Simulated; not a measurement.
Take a crystal in which Cl has been replaced by Br on all its sites, with the cell rescaled by a rough guess (in some cases also distorted within its space group) and nothing relaxed:

```yaml
crystal:
  lattice:
    - [0.00000, 3.08002, 3.08002]
    - [3.08002, 0.00000, 3.08002]
    - [3.08002, 3.08002, 0.00000]
  atoms:
    - { symbol: H, position: [0.00000, 0.00000, 0.00000] }
    - { symbol: Br, position: [0.50000, 0.50000, 0.50000] }
```

Computed with DFT PBE, scalar-relativistic, plane waves, PAW.

Settings: cutoff 420 eV, Γ-centred mesh 12×12×12 on the computed 2-atom cell, Gaussian smearing of 0.10 eV; no spin polarisation.

(1) What pressure does the cell carry?

(2) Is it a metal on this mesh?

(3) What is its energy against the elements in their standard states?

Answers

(1) The pressure is -6.0 GPa (positive in compression), so the cell would contract.

(2) Yes, a band crosses the Fermi level.

(3) +1.432 eV/atom at this unrelaxed geometry, with the elements in the same functional.

Time and hardware: 3 timed runs behind this (inputs of 2 to 4 atoms) needed 4.1 to 11 s of wall time each, on one thread (processor not recorded). Of these: PBE single point, 4.6 s. The program was a development build.
